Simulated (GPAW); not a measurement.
Runs of GPAW 26.7.0 on TlCl. The structure is cubic, space group Pm-3m (No. 221). The conventional cell has a = 3.834 Å, b = 3.834 Å, c = 3.834 Å, α = 90.00°, β = 90.00°, γ = 90.00°. Tl (site symmetry m-3m) is surrounded by 8 Cl at 3.32 Å. Around Cl (site symmetry m-3m) lie 8 Tl at 3.32 Å. 

```csv
task,level,potentials or basis,spin,cell,k mesh,cutoff (eV),maxiter,optimizer,fmax,max steps,convergence,mesh quality,gap on the mesh (eV),pressure (GPa),relaxed volume (Å³/atom)
relaxation of cell and atoms,RPBE+D3(BJ),"the program's PAW data sets (release 1.2.1) made for this functional, pw",off,relaxed,7 × 7 × 7,600,150,BFGS,0.02 eV/Å,40,density=1e-05 forces=0.0001,not flagged,1.89,0.0,21.50
relaxation of cell and atoms,PBEsol+D3(BJ),"PAW data sets generated in the run's folder for this functional, pw",off,relaxed,7 × 7 × 7,600,150,FIRE,0.02 eV/Å,100,density=1e-05 forces=0.0001,not flagged,2.23,0.1,(a)
single point,HSE06,"GPAW PAW data sets (gpaw-data 1.2.1), pw",off,as given,3 × 3 × 3,450,60,-,-,-,-,coarse,4.75,-,-
band structure,r2SCAN,"GPAW PAW data sets (gpaw-data 1.2.1), pw","SOC, no magnetisation",as given,5 × 5 × 5,600,150,-,-,-,-,not flagged,-,-0.1,-
band structure,r2SCAN,"GPAW PAW data sets (gpaw-data 1.2.1), pw",off,as given,7 × 7 × 7,600,150,-,-,-,-,not flagged,-,-0.1,-
relaxation of cell and atoms,PBEsol+D4,"PAW data sets generated in the run's folder for this functional, pw",off,relaxed to 5 GPa,7 × 7 × 7,600,150,BFGS,0.02 eV/Å,60,density=1e-05 forces=0.0001,not flagged,(b),5.0,-
```

Alike in all rows: smearing fermi-dirac 0.05 eV.

Fill in the values left out.

(a) 25.23; (b) 2.05.

Caveats: some runs use coarse meshes; spin-orbit coupling is left out, which as a rule narrows the gap of such compounds by several tenths of an eV (some runs); an odd mesh through Γ misses points on the zone boundary, where band edges often lie (some runs); the real-space grid changes only in steps as the cell moves (some runs); the PAW data sets were made with another functional, which shifts forces and pressure a little (some runs); the volume moved by over 15 % at a fixed basis, so the end points are rough (some runs); the volume moved by -24 % from the deposited cell, more than functionals usually miss (some runs); the volume moved by -10 % from the deposited cell, more than functionals usually miss (some runs).

A k mesh can miss the band edges, and rows without SOC leave out spin-orbit coupling on Tl.

Runs at the PBE level aren't shown here.

Wall times with 2 atoms in the input: RPBE+D3(BJ) cell relaxation, 59 s on one thread; PBEsol+D4 cell relaxation, 72 s on one thread; PBEsol+D3(BJ) cell relaxation, 2.1 min on one thread; r2SCAN band structure (2 runs), 93 s to 3 min each on one thread; HSE06 single point, 8.3 min on 4 MPI ranks. They ran on Arm Neoverse N1 or Intel Xeon at 2.7 GHz. This isn't a like-for-like benchmark. The hosts were shared with other jobs, which can slow a run.
